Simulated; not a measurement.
Al2O3: relaxation of cell and atoms with r2SCAN

Crystal: Al2O3.

```
Al O
1.0
     4.83556   -2.75217    0.00000
     4.83556    2.75217    0.00000
     0.00000    0.00000    4.92453
Al O
4 6
Direct
  0.00767 0.32864 0.93177
  0.67136 0.99233 0.93177
  0.32864 0.00767 0.43177
  0.99233 0.67136 0.43177
  0.21910 0.78090 0.48915
  0.10106 0.34116 0.58752
  0.65884 0.89894 0.58752
  0.34116 0.10106 0.08752
  0.89894 0.65884 0.08752
  0.78090 0.21910 0.98915
```

Measurements of this composition are mostly on another form, of space group No. 167.

```
Program             : unnamed code
Task                : relaxation of cell and atoms
Functional          : r2SCAN
Potentials or basis : built-in PAW
Cutoff              : 500 eV (not typed: the program's choice for these potentials)
k mesh              : 6 × 6 × 6
Occupations         : fermi-dirac, width 0.05 eV
Spin                : no spin polarisation
```

The relaxed volume is 13.13 Å³/atom and the relaxed cell is a = 5.565 Å, b = 5.565 Å, c = 4.930 Å, α = 90.00°, β = 90.00°, γ = 59.36°. The space group after relaxing (to 0.05 Å) is Cmc2_1 (No. 36) and the energy gained by relaxing is 0.1 meV/atom. The ionic steps are 4. The pressure after relaxing is 0.0 GPa and the largest force after relaxing is 0.004 eV/Å. The band gap on the k mesh is 4.97 eV, direct.

Forces in eV/Å, atoms in the order of the input:
```
Al  -0.002  0.002 -0.002
Al   0.002  0.002 -0.002
Al  -0.002 -0.002 -0.002
Al   0.002 -0.002 -0.002
O    0.000  0.002  0.001
O    0.000  0.001  0.002
O    0.000  0.001  0.002
O    0.000 -0.001  0.002
O    0.000 -0.001  0.002
O    0.000 -0.002  0.001
```

Step by step:
| step | energy change (eV) | largest force (eV/Å) | volume (Å³) |
| --- | --- | --- | --- |
| 1 | 0.0000 | 0.0718 | 131.07 |
| 2 | -0.0003 | 0.0420 | 131.19 |
| 3 | -0.0004 | 0.0034 | 131.34 |
| 4 | -0.0005 | 0.0035 | 131.34 |

Final structure:
```
Al O
1.0
     4.83438   -2.75548    0.00000
     4.83438    2.75548    0.00000
     0.00000    0.00000    4.92964
Al O
4 6
Direct
  0.00745 0.32872 0.93173
  0.67128 0.99255 0.93173
  0.32872 0.00745 0.43173
  0.99255 0.67128 0.43173
  0.21910 0.78090 0.48913
  0.10126 0.34094 0.58758
  0.65906 0.89874 0.58758
  0.34094 0.10126 0.08758
  0.89874 0.65906 0.08758
  0.78090 0.21910 0.98913
```

Levels at points of the mesh, in eV from the valence-band top:
| k point | band 22 | band 23 | band 24 | band 25 | band 26 | band 27 |
| --- | --- | --- | --- | --- | --- | --- |
| (0.00, 0.00, 0.00) | -0.48 | -0.05 | 0.00 | 4.97 | 9.46 | 9.70 |
| (0.00, 0.00, -0.50) | -0.44 | -0.15 | -0.15 | 7.44 | 7.44 | 9.10 |
| (0.00, -0.50, 0.00) | -0.44 | -0.24 | -0.22 | 7.26 | 7.61 | 9.59 |
| (0.00, -0.50, -0.50) | -0.48 | -0.12 | -0.12 | 8.45 | 8.45 | 8.98 |
| (-0.50, -0.50, 0.00) | -0.61 | -0.23 | -0.21 | 6.94 | 7.79 | 9.46 |
| (-0.50, -0.50, -0.50) | -0.73 | -0.24 | -0.24 | 8.51 | 8.51 | 8.79 |

Run time: 15 s on 4 threads of AMD EPYC 9R45 96-Core Processor (Zen 5), with other jobs on the host, peak memory 0.82 GiB.

Caveat: the plane-wave basis is chosen anew once the cell has moved, so the energies of steps on either side of that aren't comparable; the PAW data sets come from PBE, with cores solved anew for the run's functional, which leaves a small shift of forces and pressure. r2SCAN opens gaps a little over a GGA but as a rule still falls short of measured ones.
